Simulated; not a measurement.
A surface is cut from this relaxed crystal of Ti$_{6}$O:

```yaml
crystal:
  lattice:
    - [5.11489, 0.00000, 0.00000]
    - [-2.55745, 4.42963, 0.00000]
    - [0.00000, 0.00000, 4.74921]
  atoms:
    - { symbol: Ti, position: [0.33114, 0.00000, 0.26027] }
    - { symbol: Ti, position: [0.00000, 0.33114, 0.26027] }
    - { symbol: Ti, position: [0.66886, 0.66886, 0.26027] }
    - { symbol: Ti, position: [0.00000, 0.66886, 0.73973] }
    - { symbol: Ti, position: [0.66886, 0.00000, 0.73973] }
    - { symbol: Ti, position: [0.33114, 0.33114, 0.73973] }
    - { symbol: O, position: [0.00000, 0.00000, 0.00000] }
```

Miller indices refer to the conventional cell of P-31m (No. 162), a = 5.115 Å, b = 5.115 Å, c = 4.749 Å, α = 90.00°, β = 90.00°, γ = 120.00°.

Consider the (001) slab of 9 planes, 13.0 Å thick with 15 Å of vacuum as cut; outer planes O (top) and Ti (bottom), all atoms relaxed.

These are results of an electronic-structure code, DFT PBE, scalar-relativistic, plane waves, PAW, not measurements. Plane waves to 420 eV, a k mesh through Γ of 9×9×1 on the computed 21-atom cell and Gaussian smearing (0.10 eV); no spin polarisation. A dipole correction removes the field between periodic images along c.

(1) Give the surface energy (mean of both faces).

(2) Give the work function.

(3) Give the dipole of the slab along +c, per cell.

(4) The top two planes lie 1.236 Å apart in the bulk. How does relaxation change this?

Spin polarisation was left out, and a magnetic state may lie lower.

Results:

(1) 1.84 J/m².

(2) 3.98 eV (top), 4.39 eV (bottom).

(3) 0.05 e·Å.

(4) The spacing becomes 0.985 Å (-20.3 %).

Wall time of the runs, where recorded: PBE single point (2 runs, 7 to 21 atoms), 3.5 to 21 s each on 4 threads of Intel Xeon Platinum 8488C (Sapphire Rapids); PBE cell relaxation (7 atoms), 88 s on 2 threads of Intel Xeon 6975P-C (Granite Rapids); PBE relaxation (21 atoms), 2.2 min on 4 threads of Intel Xeon Platinum 8488C (Sapphire Rapids). This isn't a like-for-like benchmark. The hosts were shared with other jobs. The program was a development build.
